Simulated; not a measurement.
Input and command of a calculation (plane waves; scalar-relativistic PAW potentials unless the input names others):

```yaml
crystal:
  lattice:
    - [3.6802649873, 0.0, 0.0]
    - [0.0, 3.6802649873, 0.0]
    - [0.0, 0.0, 10.7503395395]
  atoms:
    - { symbol: Zn, position: [0.0, -0.0543439129, 0.0] }
    - { symbol: Zn, position: [0.5, 0.5543439129, 0.5] }
    - { symbol: Cl, position: [0.0, 0.4497855466, 0.1267098171] }
    - { symbol: Cl, position: [0.0, 0.5423633837, 0.6267098171] }
    - { symbol: Cl, position: [0.5, 0.0502144534, 0.3732901829] }
    - { symbol: Cl, position: [0.5, -0.0423633837, 0.8732901829] }
basis:
  ecutwfc: 420
kpoints:
  mp_grid: { grid: [6, 6, 2] }
hamiltonian:
  xc: pbe
  dispersion: d3bj
  hubbard: { sites: [{ species: Zn, l: f, u_eff: 30.0 }] }
scf:
  occupations: { method: gaussian, width: 0.05 }
  max_iter: 80
output:
  forces: true
  eigenvalues: true
  stress: true
```

```bash
dft run input.yaml --threads 2 --pin off --max-ram 5120MiB --backend cpu --events-out ev --progress --plain --runs-dir out
```

Question: What will the program do with this input?

Answer: The program refuses it, because of a U on a shell that isn't there (hamiltonian.hubbard: not typed → {"sites": [{"species": "Zn", "l": "f", "u_eff": 30.0}]}). Without that key it is accepted.

Abridged log:
```
Error: inconsistent input (hamiltonian.hubbard.sites[].l, hamiltonian.hubbard.sites[].shell): the file of Zn doesn't list 4f, and it can't be added: PBE doesn't bind the shell 4f of the free atom, whose level lies at +1.11 eV. Type an atom or ion with it (hamiltonian.pseudopotentials.projection_atoms), take another file or name another shell
```